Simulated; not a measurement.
**Br under changes of volume**

One of the cells (33.988 Å³/atom); the others are scaled copies at fixed shape and fractional positions:

```
Br
1.0
     3.36325   -2.32255    0.00000
     3.36325    2.32255    0.00000
     0.00000    0.00000    8.70230
Br
4
Direct
  0.36510 0.63490 0.39010
  0.13490 0.86510 0.89010
  0.63490 0.36510 0.60990
  0.86510 0.13490 0.10990
```

```yaml
Program: an electronic-structure code
Functional: r2SCAN
Potentials_or_basis: all-electron LAPW, scalar-relativistic
Cutoff: 319 eV (chosen from the basis error)
Basis_error_allowed: 0.002 eV/atom
k_mesh: 7 × 7 × 3
Occupations: fermi-dirac, width 0.05 eV
Spin: no spin polarisation
```

```csv
volume (Å³/atom),energy over the lowest point (meV/atom),pressure (GPa),gap on the mesh (eV),largest force (eV/Å)
31.949,24.25,2.9,2.44,1.359
32.629,?,?,?,?
33.308,6.27,1.4,2.30,0.829
33.988,1.83,0.7,2.23,0.593
34.668,0.00,0.2,2.16,0.374
35.348,0.50,-0.4,2.10,0.175
36.028,3.07,-0.8,2.04,0.065
```

**Question.** What does the run at 32.629 Å³/atom give?

**Answer.** Energy over the lowest point 13.61 meV/atom; pressure 2.1 GPa; gap on the mesh 2.37 eV; largest force 1.084 eV/Å.

Worked out: A Birch-Murnaghan fit of order 3 (a polynomial in V^(-2/3)) to the other rows has its minimum at 34.85 Å³/atom with B0 = V·E''(V) = 27 GPa and B' = 4.8 at fixed shape and positions, which overstates the stiffness. It gives 13.62 meV/atom at 32.629 Å³/atom, against the run's 13.61, and -dE/dV = 2.1 GPa, against 2.1. A straight line through the other rows of the gap, of slope -3.35 eV per unit of ln V, gives 2.37 eV, against the run's 2.37.

Energies are extrapolated to zero smearing.

Caveats: an odd mesh through Γ misses points on the zone boundary, where band edges often lie; forces of over 1 eV/Å show positions far from the minimum, so gaps and moduli don't describe the material at rest (some runs). Spin-orbit coupling on Br is left out.

Run times: 7 timed runs behind this (r2SCAN single point; inputs of 4 atoms) took 35 to 36 s of wall time each (median 35 s), on 2 threads of Arm Neoverse V2. Launch command: `dft run input.yaml --threads 2 --pin off --max-ram 6144MiB --backend cpu --events-out ev --progress --plain --runs-dir out`. The hosts were shared, so the times are rough. The program was a development build.
